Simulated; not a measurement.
The system is AgAu.

```
CELL_PARAMETERS angstrom
1.45759 0.84154 4.73064
-1.45759 0.84154 4.73064
0.00000 -1.68308 4.73064
ATOMIC_POSITIONS crystal
Au 0.50000 0.50000 0.50000
Ag 0.00000 0.00000 0.00000
```

The cell comes from a database or a generator and needn't be the stable form of this composition.

Base run:

```yaml
Program: an electronic-structure code
Functional: PBE
Potentials_or_basis: all-electron LAPW, scalar-relativistic
Cutoff: 242 eV (chosen from the basis error)
Basis_error_allowed: 0.001 eV/atom
k_mesh: 11 × 11 × 11
Occupations: fermi-dirac, width 0.05 eV
Spin: no spin polarisation
```

Its results: pressure 3.1 GPa.

Problem. The run is repeated on the same cell with these changes: functional from PBE to LDA. What comes out?

Solution. Pressure -9.3 GPa.

LDA binds more tightly than PBE, so the same cell stands under less pressure.

Of two timed runs behind this (inputs of 2 atoms), the shorter took 1.8 min of wall time and the longer 2 min, on one thread of Intel Xeon at 2.5 GHz (Skylake/Cascade Lake). The hosts were shared with other jobs. The program was a development build.
